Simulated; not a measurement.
## MnHg: course of a relaxation

Method: DFT PBE, scalar-relativistic, plane waves, PAW. Run with 420 eV cutoff, 12×12×12 k-mesh, Gaussian smearing of 0.10 eV, collinear spin.

What was changed: uniaxial strain along c, with a, b and atoms relaxed: +6.0 %.

Spin-orbit coupling is left out, which matters for the bands and energies of heavy elements.

Input:

```yaml
crystal:
  lattice:
    - [3.2722163077, 0.0, 0.0]
    - [0.0, 3.2722163077, 0.0]
    - [0.0, 0.0, 3.5280154205]
  atoms:
    - { symbol: Mn, position: [0.5, 0.5, 0.5], spin: 4.3 }
    - { symbol: Hg, position: [0.0, 0.0, 0.0] }
basis:
  ecutwfc: 420
kpoints:
  mp_grid: { grid: [12, 12, 12] }
hamiltonian:
  xc: pbe
scf:
  occupations: { method: gaussian, width: 0.1 }
output:
  forces: true
  stress: true
  eigenvalues: true
  populations: true
magnetization:
  spin_polarized: true
relax:
  adjacent_minimum: "off"
  f_tol: 0.008
  max_steps: 40
  cell: { stress_tol: 0.015, fix: [c, angles] }
```

F is the free energy. Steps run on the plane waves of an earlier cell, but the last one, and at times one on the way, on a freshly chosen basis, so a repeated geometry can differ a little in energy. The held parts of the cell keep their stress, so P needn't end at zero.

Steps:

```csv
step,F − F(1) (eV),largest force component (eV/Å),V (Å³/atom),P (GPa)
1,0.0000,0.000,18.888,-2.12
2,-0.0073,0.000,18.251,0.27
3,-0.0074,0.000,18.352,-0.16
4,-0.0074,0.000,18.341,-0.11
5,-0.0070,0.000,18.341,-0.11
```

Relaxed structure:

```yaml
crystal:
  lattice:
    - [3.22450, 0.00000, 0.00000]
    - [0.00000, 3.22450, 0.00000]
    - [0.00000, 0.00000, 3.52802]
  atoms:
    - { symbol: Mn, position: [0.50000, 0.50000, 0.50000] }
    - { symbol: Hg, position: [0.00000, 0.00000, 0.00000] }
```

It takes space group P4/mmm (No. 123, tetragonal). The conventional cell has a = 3.225 Å, b = 3.225 Å, c = 3.528 Å, α = 90.00°, β = 90.00°, γ = 90.00°. Around Mn (site symmetry 4/mmm) lie 8 Hg at 2.88 Å and 4 Mn at 3.22 Å. Hg (site symmetry 4/mmm) has 8 Mn at 2.88 Å and 4 Hg at 3.22 Å as nearest neighbours.

The run converged. The run took about 50 core-seconds.